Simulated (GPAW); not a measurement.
Here is a GPAW 26.7.0 calculation.

Contents of run.py:

```python
from ase.eos import EquationOfState
from ase.io import Trajectory, read
from ase.units import GPa
from gpaw import GPAW, PW, setup_paths

setup_paths.insert(0, '.')

atoms = read('POSCAR')

traj = Trajectory('eos.traj', 'w')
volumes, energies = [], []
for x in [0.94, 0.96, 0.98, 1.0, 1.02, 1.04, 1.06]:
    a = atoms.copy()
    a.set_cell(atoms.cell * x**(1 / 3), scale_atoms=True)
    calc = GPAW(mode=PW(600),
                xc='GGA_X_OPTX+GGA_C_LYP',
                kpts={'size': (6, 6, 6), 'gamma': True},
                occupations={'name': 'fermi-dirac', 'width': 0.05},
                nbands=18,
                convergence={'density': 1e-05, 'energy': 1e-05},
                eigensolver='davidson',
                maxiter=150,
                txt=f'eos-{x:.2f}.txt')
    a.calc = calc
    energies.append(a.get_potential_energy(force_consistent=True))
    volumes.append(a.get_volume())
    p = -a.get_stress()[:3].mean() / GPa
    calc.write(f'eos-{x:.2f}.gpw')
    traj.write(a)
    print(f'{x:.2f} {volumes[-1]:10.4f} A^3 {energies[-1]:14.6f} eV {p:9.3f} GPa', flush=True)

v0, e0, B = EquationOfState(volumes, energies, eos='birchmurnaghan').fit()
print(f'V0 = {v0:.4f} A^3, E0 = {e0:.6f} eV, B0 = {B / GPa:.2f} GPa')
```

Contents of POSCAR:

```
CdS
1.0
    0.0000000000      2.9165000000      2.9165000000
    2.9165000000      0.0000000000      2.9165000000
    2.9165000000      2.9165000000      0.0000000000
Cd S
1 1
Direct
    0.0000000000      0.0000000000      0.0000000000
    0.7500000000      0.7500000000      0.7500000000
```

Potentials or basis: PAW data sets generated in the run's folder for this functional, pw.

Command:

```sh
$ gpaw-setup -f GGA_X_OPTX+GGA_C_LYP Cd S
$ OMP_NUM_THREADS=1 python run.py
```

(1) Estimate the bulk modulus.

(2) Predict the equilibrium volume.

Results:

(1) 45 GPa (rough).

(2) 27.02 Å³/atom (rough: see the caveat).

Caveat: the minimum lies near or beyond the end of the volumes run.

Time and hardware: a run of the OLYP equation of state behind this (2 atoms in its input) needed 49 s of wall time on one thread of Arm Neoverse V2. The host was shared, so the time is rough.
